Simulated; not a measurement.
Level of theory: DFT PBE, scalar-relativistic, plane waves, PAW. Settings: cutoff 420 eV, Γ-centred meshes spaced at most about 0.3 Å⁻¹, and about 0.25 Å⁻¹ or finer for metals (2π included), Gaussian smearing. No spin polarisation.

Temperature and zero-point effects are left out.

Two relaxed structures of ReSe2:

A.

```cif
data_structure
_symmetry_space_group_name_H-M 'C2'
_symmetry_Int_Tables_number 5
_cell_length_a 3.4587
_cell_length_b 5.9908
_cell_length_c 13.7840
_cell_angle_alpha 90.000
_cell_angle_beta 95.328
_cell_angle_gamma 90.000
_cell_volume 284.38
loop_
_atom_site_label
_atom_site_type_symbol
_atom_site_symmetry_multiplicity
_atom_site_Wyckoff_symbol
_atom_site_fract_x
_atom_site_fract_y
_atom_site_fract_z
_atom_site_occupancy
Re1 Re 2 a 0.50000 0.42985 0.00000 1
Se1 Se 4 c 0.95842 0.26318 0.88764 1
```

B.

```cif
data_structure
_symmetry_space_group_name_H-M 'P-1'
_symmetry_Int_Tables_number 2
_cell_length_a 6.6545
_cell_length_b 6.7805
_cell_length_c 7.8133
_cell_angle_alpha 92.492
_cell_angle_beta 103.478
_cell_angle_gamma 118.803
_cell_volume 295.36
loop_
_atom_site_label
_atom_site_type_symbol
_atom_site_symmetry_multiplicity
_atom_site_Wyckoff_symbol
_atom_site_fract_x
_atom_site_fract_y
_atom_site_fract_z
_atom_site_occupancy
Re1 Re 2 i 0.06440 0.31593 0.49141 1
Re2 Re 2 i 0.48695 0.29103 0.49726 1
Se1 Se 2 i 0.25811 0.38424 0.24642 1
Se2 Se 2 i 0.72832 0.34168 0.27537 1
Se3 Se 2 i 0.21896 0.10866 0.69168 1
Se4 Se 2 i 0.74938 0.13593 0.66744 1
```

Question: Which would you expect to be lower, and how large is the difference?

Answer: B is lower, by 0.31 eV/atom. A has space group C2 (No. 5), 47.4 Å³/atom and no gap on its mesh; B has space group P-1 (No. 2), 24.6 Å³/atom and a gap of 1.20 eV. In A, around Re lie 6 Se at 2.52 Å; Se is surrounded by 3 Re at 2.52 Å. In B, Re on its first site has 6 Se at 2.45–2.65 Å and 3 Re at 2.87–3.01 Å; Re on its second site is surrounded by 6 Se at 2.48–2.62 Å and 3 Re at 2.75–2.89 Å; Se on its first site has 3 Re at 2.48–2.49 Å; 3 more sites not described. Origin: A, invented; B, reached from a Materials Project cell.

No dispersion correction is applied, so the spacing and binding between layers, chains or molecules are poorly described (C2, P-1), and this can change margins and order among such cells. These runs have no spin–orbit coupling, which can matter for Re. Kohn–Sham gaps at this level usually fall short of measured ones. In C2 an odd number of electrons in the primitive cell allows no gap without spin; a larger cell or a magnetic state could open one. A magnetic state wasn't ruled out in cells without spin, among them C2. Cells relaxed within their symmetry can be saddle points.

B's preference by 0.31 eV/atom fits the tendency of Re(IV), a d³ ion, to form metal-metal bonds. Each Re in B has three Re neighbours between 2.75 and 3.01 Å, the pattern of the linked Re₄ diamonds known from ReSe₂. Three such contacts can take up the three d electrons in bonding states, which pushes the antibonding states up and accounts for the gap.

In A the coordinates describe an undistorted layer of Se prisms with Re atoms 3.4587 Å apart, too far for comparable bonding. Prismatic splitting suits d² because it fills one low-lying band; the third electron must enter the next band, which probably costs much of the energy. A's large volume per atom reflects widely separated layers rather than looser bonding within them.

The result supports the clustered structure over this particular prismatic one, but it doesn't divide the energy between the change of coordination and Re-Re bonding; an undistorted octahedral layer would be needed for that.
